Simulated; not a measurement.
# Hf2Au: one contact scaled

One table from this session's results is given with a row withheld; the runs are named, their logs left out.

Method: DFT PBE, with the methods named in each step.

7 further runs of the same task are left out: 6 that didn't finish, 1 set aside as unsound or not needed.

## The starting structure

The structure is tetragonal, space group I4/mmm (No. 139). Conventional cell: a = 3.224 Å, b = 3.224 Å, c = 11.641 Å, α = 90.00°, β = 90.00°, γ = 90.00°. Hf (site symmetry 4mm) has 4 Au at 2.96 Å and 8 Hf at 3.07 to 3.22 Å as nearest neighbours. Au (site symmetry 4/mmm) is surrounded by 8 Hf at 2.96 Å and 4 Au at 3.22 Å.

Coordinates:

```
CELL_PARAMETERS angstrom
-1.61208 1.61208 5.82026
1.61208 -1.61208 5.82026
1.61208 1.61208 -5.82026
ATOMIC_POSITIONS crystal
Hf 0.66190 0.66190 0.00000
Hf 0.33810 0.33810 0.00000
Au 0.00000 0.00000 0.00000
```

Atoms are numbered in the order of the input: Hf1, Hf2, Au3.

Set-up of the first run:

File input.yaml:

```yaml
crystal:
  lattice:
    - [-1.6120799841, 1.6120799841, 5.82025671]
    - [1.6120799841, -1.6120799841, 5.82025671]
    - [1.6120799841, 1.6120799841, -5.82025671]
  atoms:
    - { symbol: Hf, position: [0.66190392, 0.66190392, 0.0] }
    - { symbol: Hf, position: [0.33809608, 0.33809608, 0.0] }
    - { symbol: Au, position: [0.0, 0.0, 0.0] }
kpoints:
  mp_grid: { grid: [13, 13, 13] }
scf:
  occupations: { method: fermi_dirac, width: 0.05 }
hamiltonian:
  xc: pbe
  pseudopotentials: { kind: paw }
output:
  forces: true
  stress: true
  eigenvalues: true
  efg: { contact_densities: true }
  populations: true
```

Started as:

```bash
$ dft run input.yaml --threads 1 --pin off --max-ram 3072MiB --backend cpu --events-out ev --progress --plain --runs-dir out
```

Steps of the session up to this table: Shortest bond scaled by 1, PAW; Shortest bond scaled by 0.88, PAW; Shortest bond scaled by 0.76, PAW; Shortest bond scaled by 0.64, PAW; Shortest bond scaled by 0.58, PAW; Shortest bond scaled by 0.58, PAW (source dft).

One table of the session follows, with a row left open; its other results are not shown here.

```
             method  length (Å)  F from the given length (eV/cell)  force along the bond (eV/Å)  pressure (GPa)  largest force (eV/Å)
                PAW       1.716                             15.366                       60.327           98.80                60.629
                PAW       1.893                              7.763                       29.716           55.18                30.110
                PAW       2.248                              1.872                        8.044           18.64                 8.502
                PAW       2.603                              0.311                        1.993            6.22                 2.356
                PAW       2.958                                  ?                            ?               ?                     ?
PAW (source dft)       1.716                                  –                       58.336           95.93                58.638
```

**Question.** Estimate the row for PAW, 2.958.

The run gave: F from the given length (eV/cell): 0.000; force along the bond (eV/Å): 0.031; pressure (GPa): 3.31; largest force (eV/Å): 0.098.

To keep in mind: Warnings in the runs' records: gradients without spin orbit.

Time and hardware: 6 timed runs behind this (inputs of 3 atoms) took 16 s to 4.1 min of wall time each (median 85 s), on one thread of Intel Xeon 6975P-C (Granite Rapids). The hosts were shared with other jobs. The program was a development build.
